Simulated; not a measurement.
## ¹²¹Sb NMR of the central transition in RbSbWO6

Cell: a computed structure from the Materials Project (it need not be an observed phase), taken as it stands.

```
Rb Sb W O
1.0
    -3.65175    5.24229    3.70826
     3.65175   -5.24229    3.70826
     3.65175    5.24229   -3.70826
Rb Sb W O
2 2 2 12
Direct
  0.39295 0.78507 0.10788
  0.67719 0.28507 0.89212
  0.00113 0.50113 0.50000
  0.00113 0.00113 0.00000
  0.00285 0.00227 0.50057
  0.50170 0.50227 0.49943
  0.92376 0.24815 0.17561
  0.30967 0.25062 0.55905
  0.32027 0.25262 0.18807
  0.93487 0.24672 0.56565
  0.93487 0.86922 0.18815
  0.32027 0.63219 0.56765
  0.07254 0.74815 0.82439
  0.69157 0.75062 0.44095
  0.68106 0.74672 0.81185
  0.06455 0.75262 0.43235
  0.06455 0.13220 0.81193
  0.68106 0.36922 0.43435
```

Atom numbers follow the list; atoms alike are taken as one site, whose name carries the number of the first.

All values are calculated (DFT, PBE, plane waves and PAW, scalar-relativistic, 420 eV cutoff, Γ-centred 4×4×4 k-points, Fermi–Dirac smearing 0.02 eV), not measured.

¹²¹Sb has I = 5/2 and Q = -543.0 mb (Pyykkö 2018); at 35.2 T its Larmor frequency is ν₀ = 361.0 MHz (from the bare nuclear moment; shielding lowers the observed one by a per cent or two). Only the quadrupole interaction is simulated: positions count from each site's isotropic chemical shift, and shift anisotropy, dipolar and J coupling are left out.

Question: Simulate the second-order pattern (static powder, Gaussian broadening 10 kHz) of site Sb (6 O at 1.99–2.01 Å).

Answer: The calculation gives C_Q = 67.9 MHz and η = 0.55, so ν_Q = 10.2 MHz and the centre of gravity lies at -234 ppm (-84.5 kHz).

(offset (kHz), height): (-434.2, 0), (-412.5, 0), (-390.8, 26), (-369.1, 34), (-347.3, 36), (-325.6, 37), (-303.9, 39), (-282.2, 40), (-260.5, 42), (-238.8, 45), (-217.1, 48), (-195.4, 51), (-173.7, 56), (-152.0, 63), (-130.3, 77), (-108.5, 90), (-86.8, 71), (-65.1, 65), (-43.4, 62), (-21.7, 62), (0.0, 62), (21.7, 56), (43.4, 55), (65.1, 68), (86.8, 100), (108.5, 48), (130.3, 39), (152.0, 35), (173.7, 32), (195.4, 23), (217.1, 0), (238.8, 0)

The largest force is 0.7 eV/Å, so the atoms aren't at the calculated equilibrium and relaxing them would move these values. Without spin–orbit coupling (the program notes it for Sb) the gradients can shift by some per cent, and by up to a factor of two, as the program warns. With these PAW files V_zz is typically within 2 to 3 % of all-electron values, but misses above 10 % occur on Sb.

Hardware: 1 thread of AMD EPYC 7R43 64-Core Processor (Zen 3) (x86_64; 44 cores open to the job, memory cap 2.5 GiB, no GPU), a shared host with a load of 0.3 a core. Wall time 72 s, CPU time 71 s, peak memory 0.8 GiB.
